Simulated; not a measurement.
**Does relaxation matter for the field gradients of ZnS with nitrogen replacing S?**

Start: a supercell of ZnS (space group R3m) built from an entry of the Crystallography Open Database (COD), with all atoms left at the host's positions.

Space group Cm (No. 8); a = 13.2675, b = 7.6600, c = 15.7823 Å, β = 98.05°.

```
site  Wyckoff  site symmetry       x       y       z
 Zn1       2a              m  0.0000  0.0000  0.0000
 Zn2       4b              1  0.2500  0.2500  0.0000
 Zn4       2a              m  0.5000  0.0000  0.0000
 Zn5       2a              m  0.3667  0.0000  0.2000
 Zn6       4b              1  0.6167  0.2500  0.2000
 Zn8       2a              m  0.8667  0.0000  0.2000
 Zn9       2a              m  0.2333  0.0000  0.4000
Zn10       4b              1  0.4833  0.2500  0.4000
Zn12       2a              m  0.7333  0.0000  0.4000
Zn13       2a              m  0.4333  0.0000  0.6000
Zn14       4b              1  0.6833  0.2500  0.6000
Zn16       2a              m  0.9333  0.0000  0.6000
Zn17       2a              m  0.3000  0.0000  0.8000
Zn18       4b              1  0.5500  0.2500  0.8000
Zn20       2a              m  0.8000  0.0000  0.8000
 S21       2a              m  0.0250  0.0000  0.1500
 S22       4b              1  0.2750  0.2500  0.1500
 S24       2a              m  0.5250  0.0000  0.1500
 S25       2a              m  0.3917  0.0000  0.3500
 S26       4b              1  0.6417  0.2500  0.3500
 S28       2a              m  0.8917  0.0000  0.3500
   N       2a              m  0.2583  0.0000  0.5500
 S30       4b              1  0.5083  0.2500  0.5500
 S32       2a              m  0.7583  0.0000  0.5500
 S33       2a              m  0.4583  0.0000  0.7500
 S34       4b              1  0.7083  0.2500  0.7500
 S36       2a              m  0.9583  0.0000  0.7500
 S37       2a              m  0.3250  0.0000  0.9500
 S38       4b              1  0.5750  0.2500  0.9500
 S40       2a              m  0.8250  0.0000  0.9500
```

One atom of each set is listed; the run and its k-mesh use a cell of 40 atoms with edges of 15.78, 31.56, 31.56 Å.

The numbers come from a DFT calculation (PBE, plane waves and PAW, scalar-relativistic, 420 eV cutoff, Γ-centred 5×3×3 k-points, Fermi–Dirac smearing 0.01 eV, cell charge -1).

The largest force at the start is 2.5 eV/Å. Relaxing the ions at fixed cell moves them by 0.390 Å at most (atom 9, Zn) and 0.125 Å rms.

| site | moved (Å) | first shell before | first shell after | V_zz before (10²¹ V/m²) | η before |
| --- | --- | --- | --- | --- | --- |
| Zn4 | 0.028 | 4 S at 2.34–2.35 Å | 4 S at 2.35–2.36 Å | -0.26 | 0.11 |
| Zn5 | 0.071 | 4 S at 2.34–2.35 Å | 4 S at 2.33–2.37 Å | -0.85 | 0.16 |
| Zn6 | 0.074 | 4 S at 2.34–2.35 Å | 4 S at 2.33–2.37 Å | -0.85 | 0.18 |
| Zn9 | 0.390 | 1 N at 2.34 Å, 3 S at 2.35 Å | 1 N at 1.97 Å, 3 S at 2.44 Å | -1.22 | 0.02 |
| Zn13 | 0.356 | 3 S at 2.34–2.35 Å, 1 N at 2.35 Å | 1 N at 1.99 Å, 3 S at 2.45 Å | 1.05 | 0.71 |
| Zn14 | 0.355 | 3 S at 2.34–2.35 Å, 1 N at 2.35 Å | 1 N at 1.99 Å, 3 S at 2.45 Å | 1.05 | 0.75 |
| S21 | 0.005 | 4 Zn at 2.34–2.35 Å | 4 Zn at 2.36 Å | 0.14 | 0.94 |
| S22 | 0.010 | 4 Zn at 2.34–2.35 Å | 4 Zn at 2.35–2.36 Å | 0.12 | 0.88 |
| S25 | 0.072 | 4 Zn at 2.34–2.35 Å | 4 Zn at 2.33–2.44 Å | -1.19 | 0.83 |
| S26 | 0.073 | 4 Zn at 2.34–2.35 Å | 4 Zn at 2.33–2.44 Å | -1.22 | 0.76 |
| N | 0.016 | 4 Zn at 2.34–2.35 Å | 4 Zn at 1.97–1.99 Å | 0.85 | 0.13 |
| S30 | 0.041 | 4 Zn at 2.34–2.35 Å | 4 Zn at 2.33–2.45 Å | -1.90 | 0.79 |
| S32 | 0.041 | 4 Zn at 2.34–2.35 Å | 4 Zn at 2.33–2.45 Å | -1.97 | 0.74 |
| S33 | 0.068 | 4 Zn at 2.34–2.35 Å | 4 Zn at 2.34–2.45 Å | -1.22 | 0.26 |
| S34 | 0.066 | 4 Zn at 2.34–2.35 Å | 4 Zn at 2.34–2.45 Å | -1.21 | 0.32 |
| S40 | 0.033 | 4 Zn at 2.34–2.35 Å | 4 Zn at 2.35–2.40 Å | -0.58 | 0.13 |

(1) What are V_zz and η after the relaxation?

Answers

(1) 

| site | V_zz after | η after | change of V_zz |
| --- | --- | --- | --- |
| Zn4 | -0.16 | 0.54 | +0.10 |
| Zn5 | -1.11 | 0.19 | -0.26 |
| Zn6 | -1.16 | 0.16 | -0.31 |
| Zn9 | -8.39 | 0.00 | -7.17 |
| Zn13 | -7.94 | 0.02 | – |
| Zn14 | -7.95 | 0.02 | – |
| S21 | 0.61 | 0.31 | – |
| S22 | 0.53 | 0.32 | – |
| S25 | 1.76 | 0.91 | – |
| S26 | 1.75 | 0.95 | – |
| N | -0.32 | 0.11 | -1.17 |
| S30 | -1.91 | 0.31 | – |
| S32 | -1.86 | 0.29 | – |
| S33 | -1.63 | 0.29 | -0.41 |
| S34 | -1.62 | 0.25 | -0.41 |
| S40 | -0.21 | 0.80 | +0.37 |

The largest change of V_zz along a kept axis is on Zn9, from -1.22 to -8.39. Small gradients that grow severalfold: S36 (-0.33 to -1.03). Where |V_zz| stays above 0.1 and the axes keep their order, η moves most on S40, from 0.13 to 0.80. On S33, S34, N, Zn5, Zn6, Zn1 (not all in the table) V_xx and V_yy change places (or their axes turn by over 50°), so the two values of η hide a larger change. V_zz changes sign on N (same axis), Zn1 (same axis) (not all in the table). On S32, S30, S26, S25, Zn14, Zn13, S21, S22 and 1 more site (not all in the table) the largest principal value lies along another axis in the second run, so the two V_zz can't be compared directly. The table leaves out 14 of the 30 sites, with |V_zz| up to 2.50; their tensors move by 1.55 at most along any direction. The statements above cover all sites. The host's own positions weren't relaxed first, so part of the change far from the defect can be the host's relaxation.

The defect repeats with the cell of 40 atoms, so it feels its images: sites between two images don't show the values beside a lone defect, and zeros or small values of η there can come from the images' arrangement. S and Zn carry a gradient in the pure host already, so the values there aren't the defect's effect alone. A uniform background compensates the cell's charge.
Before: With a gap of 0.5 eV on this mesh, small gradients can still move by 0.1 × 10²¹ V/m² or more as the k-mesh gets denser. The neighbours have not yet relaxed around the defect (largest force 2.5 eV/Å), so a real crystal will differ.
After: The relaxation keeps the site symmetry m of the start, so the impurity can move only within its mirror plane; a start off the site could end lower.

Cost: of two timed runs behind this (inputs of 40 atoms), the shorter took 7.1 min of wall time and the longer 22 min, on 4 threads of Arm Neoverse N1. Launch command: `dft run input.yaml --threads 4 --pin off --max-ram 8192MiB --backend cpu --events-out ev --progress --plain --runs-dir out`. The machines were shared, so the times are rough. The program was a development build.
